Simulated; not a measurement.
Band structure of CsI

```xyz
2
Lattice="4.6652 0.0000 0.0000 0.0000 4.6652 0.0000 0.0000 0.0000 4.6652" Properties=species:S:1:pos:R:3 pbc="T T T"
Cs    0.0000    0.0000    0.0000
I     2.3326    2.3326    2.3326
```

Atoms are numbered in the order listed.

The conventional cell has a = 4.665 Å, b = 4.665 Å, c = 4.665 Å, α = 90.00°, β = 90.00°, γ = 90.00°. Cs (atom 1) is surrounded by 8 I at 4.04 Å. I (atom 2) has 8 Cs at 4.04 Å as nearest neighbours.

The cell is the one relaxed in the Materials Project (mp-1056920), not relaxed further here; entries there can be hypothetical.

No spin–orbit coupling, which matters for the heavy atoms here.

The calculation used an electronic-structure code, DFT, r2SCAN, all-electron LAPW, scalar-relativistic.

Sampling and basis: a Γ-centred 7×7×7 k mesh, Fermi–Dirac smearing of 0.02 eV, basis error target 1 meV/atom, no spin polarisation.

Points in fractions of the reciprocal vectors of this cell: Γ (0, 0, 0), X (0, 0.5, 0), M (0.5, 0.5, 0), R (0.5, 0.5, 0.5). The path joins them by straight lines in the order Γ–X–M–Γ–R–X–R–M; legs that retrace an earlier one aren't tabulated. Energies are in eV from the top of the valence band.

**Question.** Metal or insulator at this level of theory?

**Answer.** An insulator or semiconductor: gap 4.39 eV, indirect from M (0.5, 0.5, 0) to Γ.

**Question.** Tabulate bands 21 to 27, counted from the lowest band of the run, along the path.

**Answer.** 
| k (1/Å) | point | band 21 | band 22 | band 23 | band 24 | band 25 | band 26 | band 27 |
| --- | --- | --- | --- | --- | --- | --- | --- | --- |
| 0.00 | Γ | -7.37 | -0.09 | -0.09 | -0.09 | 4.39 | 4.71 | 4.71 |
| 0.17 |  | -7.36 | -0.34 | -0.11 | -0.11 | 4.71 | 4.80 | 5.03 |
| 0.34 |  | -7.35 | -0.83 | -0.15 | -0.15 | 5.07 | 5.44 | 5.87 |
| 0.51 |  | -7.33 | -1.24 | -0.18 | -0.18 | 5.44 | 6.34 | 6.74 |
| 0.67 | X | -7.32 | -1.40 | -0.20 | -0.20 | 5.68 | 6.88 | 7.07 |
| 0.84 |  | -7.32 | -1.32 | -0.31 | -0.17 | 5.72 | 6.60 | 6.93 |
| 1.01 |  | -7.31 | -1.11 | -0.54 | -0.10 | 5.43 | 6.05 | 7.32 |
| 1.18 |  | -7.29 | -0.91 | -0.75 | -0.03 | 4.97 | 5.64 | 6.83 |
| 1.35 | M | -7.29 | -0.82 | -0.82 | 0.00 | 4.77 | 5.49 | 6.67 |
| 1.58 |  | -7.30 | -0.90 | -0.74 | -0.05 | 5.11 | 5.75 | 6.83 |
| 1.82 |  | -7.33 | -0.84 | -0.52 | -0.12 | 5.48 | 5.73 | 6.50 |
| 2.06 |  | -7.36 | -0.42 | -0.24 | -0.12 | 4.94 | 5.03 | 5.21 |
| 2.30 | Γ | -7.37 | -0.09 | -0.09 | -0.09 | 4.39 | 4.71 | 4.71 |
| 2.59 |  | -7.34 | -0.46 | -0.26 | -0.26 | 5.23 | 5.28 | 5.28 |
| 2.88 |  | -7.42 | -0.66 | -0.63 | -0.63 | 6.41 | 6.41 | 6.63 |
| 3.17 |  | -7.56 | -1.00 | -1.00 | -0.87 | 6.39 | 7.01 | 7.01 |
| 3.47 | R | -7.58 | -1.16 | -1.16 | -1.16 | 7.55 | 7.55 | 7.55 |
| 3.70 |  | -7.54 | -1.08 | -1.04 | -0.92 | 6.59 | 6.95 | 7.11 |
| 3.94 |  | -7.45 | -1.04 | -0.73 | -0.46 | 6.03 | 6.38 | 6.39 |
| 4.18 |  | -7.36 | -1.25 | -0.37 | -0.22 | 5.87 | 6.56 | 6.56 |
| 4.42 | X | -7.32 | -1.40 | -0.20 | -0.20 | 5.68 | 6.88 | 7.07 |
| 5.37 | R | -7.58 | -1.16 | -1.16 | -1.16 | 7.55 | 7.55 | 7.55 |
| 5.54 |  | -7.54 | -1.11 | -1.11 | -1.02 | 6.88 | 7.26 | 7.26 |
| 5.71 |  | -7.44 | -0.99 | -0.99 | -0.65 | 5.82 | 6.85 | 6.92 |
| 5.88 |  | -7.33 | -0.87 | -0.87 | -0.21 | 5.05 | 5.90 | 6.73 |
| 6.04 | M | -7.29 | -0.82 | -0.82 | 0.00 | 4.77 | 5.49 | 6.67 |

Time and hardware: the run behind this (2 atoms in its input) needed 13 s of wall time on one thread (processor not recorded). The program was a development build.
